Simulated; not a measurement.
Zr3O: a faulty run and its cure

The input below was meant for crystalline Zr3O, with PBE, plane waves and PAW.

```yaml
crystal:
  lattice:
    - [5.6172009101, 0.0, 0.0]
    - [-2.8086004551, 4.8646386863, 0.0]
    - [0.0, 0.0, 5.185]
  atoms:
    - { symbol: Zr, position: [0.3333, 0.0, 0.0] }
    - { symbol: Zr, position: [0.3333, 0.3333, 0.5] }
    - { symbol: Zr, position: [0.0, 0.3333, 0.0] }
    - { symbol: Zr, position: [0.6667, 0.0, 0.5] }
    - { symbol: Zr, position: [0.6667, 0.6667, 0.0] }
    - { symbol: Zr, position: [0.0, 0.6667, 0.5] }
    - { symbol: O, position: [0.3333333333, 0.6666666667, 0.25] }
    - { symbol: O, position: [0.6666666667, 0.3333333333, 0.75] }
basis:
  ecutwfc: 420
kpoints:
  mp_grid: { grid: [1, 1, 1] }
hamiltonian:
  xc: pbe
scf:
  occupations: { method: gaussian, width: 0.1 }
output:
  forces: true
  stress: true
  eigenvalues: true
```

Command:

```bash
dft run input.yaml --threads 2 --pin off --max-ram 5120MiB --backend cpu --events-out ev --progress --plain --runs-dir out
```

From the log (HF is the Harris–Foulkes energy, dr2 the density residual in eV):

```text
Pseudopotential: Zr, paw, valence charge 12, recommended cutoff 420 eV (normal)
Pseudopotential: O, paw, valence charge 6, recommended cutoff 420 eV (normal)
Crystal: 8 atoms, lattice volume = 141.684 Å³
Basis set: ecut = 420 eV, 2777 PW (Γ), exchange–correlation on 80×80×72 points (8 copies of the dense FFT grid, shifted against one another)
Bands: 51, of which v1, the nominal top of the filled ones, is band 42 counted from 1 (41 counted from 0)
Symmetry: 12 space group operations
Space group: P6322 (ITA 182), of the structure as read, at distance tolerance 5.2e-5 Å
k-points: 1
Initial density: superposition of atomic densities, corrected by the library's trained network
SCF iter   1: HF=-26241.831106 eV  Δρ=1.73e-2  dr2=4.44e-1
SCF iter   2: HF=-26241.744729 eV  Δρ=8.12e-3  dr2=1.15e-1
SCF iter   3: HF=-26241.721505 eV  Δρ=2.98e-3  dr2=2.01e-2
SCF iter   4: HF=-26241.717322 eV  Δρ=8.80e-4  dr2=9.43e-4
SCF iter   5: HF=-26241.717120 eV  Δρ=1.69e-4  dr2=4.08e-5
SCF iter   6: HF=-26241.717074 eV  Δρ=7.02e-5  dr2=6.87e-6
SCF iter   7: HF=-26241.717073 eV  Δρ=1.04e-5  dr2=1.75e-7
SCF iter   8: F=-26241.717073 eV  HF=-26241.717073 eV  Δρ=1.29e-6  dr2=1.75e-9
SCF 1 converged in 8 iterations: F = -26241.717073 eV  dr2 = 1.75e-9
SCF converged after 8 iterations
Free energy (F): -26241.717073 eV
E sigma→0 (E₀):  -26241.645282 eV
Entropy (-TS):   -0.143582 eV (-17.948 meV/atom)
Fermi energy:    15.611803 eV
--- Forces (eV/Å), atoms counted from 1 ---
  atom   1  Zr     0.37026169     0.00000000    -0.00000000
  atom   2  Zr     0.18513084     0.32065603     0.00000000
  atom   3  Zr    -0.18513084     0.32065603     0.00000000
  atom   4  Zr    -0.37026169    -0.00000000    -0.00000000
  atom   5  Zr    -0.18513084    -0.32065603     0.00000000
  atom   6  Zr     0.18513084    -0.32065603     0.00000000
  atom   7  O     -0.00000000     0.00000000     0.00000000
  atom   8  O     -0.00000000     0.00000000     0.00000000
--- Stress (GPa, compression-positive) ---
       19.099672      -0.000000       0.000000
       -0.000000      19.099672       0.000000
       -0.000000       0.000000     -11.494747
  P = ⅓ Tr σ = 8.9015 GPa (89.015 kbar)
```

**Question.** The run finished without an error. What is wrong all the same?

**Answer.** The fault is one k-point for a metal. One point can't sample a Fermi surface. The cure is a converged mesh.

Fix:

```diff
 kpoints:
-  mp_grid: { grid: [1, 1, 1] }
+  mp_grid: { grid: [6, 6, 8] }
```

Result of the mended run: a pressure of 1.87 GPa, a largest force of 0.465 eV/Å, no gap. The faulty run's energy lay 293 meV per atom higher.

The mended run took 25 s on 2 threads of Intel(R) Xeon(R) Processor @ 2.50GHz (Skylake/Cascade Lake), with other jobs on the host, peak memory 0.52 GiB.